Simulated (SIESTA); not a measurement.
The system is TlBr.

```
Tl Br
1.0
     0.00000    3.34204    3.34204
     3.34204    0.00000    3.34204
     3.34204    3.34204    0.00000
Tl Br
1 1
Direct
  0.00000 0.00000 0.00000
  0.50000 0.50000 0.50000
```

The cell comes from a database or a generator and needn't be the stable form of this composition.

- Program: SIESTA 5.4.2
- Task: single point
- Functional: PBE
- Potentials or basis: PseudoDojo 0.4 standard (PBE files)
- Basis: DZP (energy shift 0.002 Ry; radii capped at 9.5 bohr)
- Grid cutoff: 500 Ry
- Energy shift: 0.002 Ry
- k mesh: 7 × 7 × 7
- Occupations: fermi-dirac, width 0.05 eV
- Spin: no spin polarisation

On this cell: pressure 0.9 GPa; largest force zero by symmetry; band gap on the k mesh 2.49 eV, direct.

The same run follows on a disturbed copy (atoms moved at random, drawn with an rms of 0.05 Å):

```
CELL_PARAMETERS angstrom
0.00000 3.34204 3.34204
3.34204 0.00000 3.34204
3.34204 3.34204 0.00000
ATOMIC_POSITIONS crystal
Tl 0.00251 0.00106 0.99407
Br 0.48750 0.50666 0.49546
```

Problem. What does the disturbed cell give?

Solution. The energy moves by +0.8 meV/atom; pressure 0.9 GPa; largest force 0.051 eV/Å; band gap on the k mesh 2.50 eV, direct.

Forces in eV/Å, atoms in the order of the input:
```
Tl   0.020 -0.038 -0.027
Br  -0.020  0.038  0.026
```

Caveats: semicore shells carry a single zeta, which can move pressures by several GPa and volumes by a few percent; spin-orbit coupling is left out, which as a rule narrows the gap of such compounds by several tenths of an eV; an odd mesh through Γ misses points on the zone boundary, where band edges often lie; the basis of atomic orbitals isn't converged, which shifts pressures, moduli and gaps.

Time and hardware: of two timed runs behind this (PBE single point; inputs of 2 atoms), the shorter took 26 s of wall time and the longer 27 s, on one thread of Arm Neoverse V1. Launch command: `siesta < TlBr.fdf > TlBr.out 2>&1`. The hosts were shared, so the times are rough.
